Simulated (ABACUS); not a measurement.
VClO: equation of state with PBEsol

Crystal: VClO.

```
V Cl O
1.0
     3.30000    0.00000    0.00000
     0.00000    3.78000    0.00000
     0.00000    0.00000    7.91000
V Cl O
2 2 2
Cartesian
  1.6500 0.0000 7.0019
  0.0000 1.8900 0.9081
  0.0000 0.0000 5.3163
  1.6500 1.8900 2.5937
  0.0000 0.0000 0.3623
  1.6500 1.8900 7.5477
```

```yaml
Program: ABACUS 3.10.1
Task: equation of state
Functional: PBEsol
Potentials_or_basis: PseudoDojo NC SR 0.4.1 PBEsol standard
Cutoff: 1143 eV
Density_cutoff: 4572 eV
Basis: plane waves
k_mesh: 6 × 6 × 3
Occupations: fermi-dirac, width 0.05 eV
Spin: collinear spin, ferromagnetic start
Starting_moments: "[2.0, 2.0, 0.0, 0.0, 0.0, 0.0] μB"
```

```
Equilibrium volume                        : 16.02 Å³/atom
Bulk modulus at fixed shape and positions : 119 GPa
Pressure derivative of the bulk modulus   : 4.4 (rough: it moves with the points fitted)
```

Energy against volume, from the lowest point:
```tsv
volume (Å³/atom)	energy (meV/atom)
15.458	7.60
16.116	0.00
16.774	11.87
17.432	39.36
```

All runs of the series together: 5.3 min on 4 threads of Intel(R) Xeon(R) 6975P-C (Granite Rapids), on a shared host.

Caveat: the cell was scaled at fixed shape and fractional positions, which overstates the stiffness of a crystal with free parameters, most of all of layers and chains.
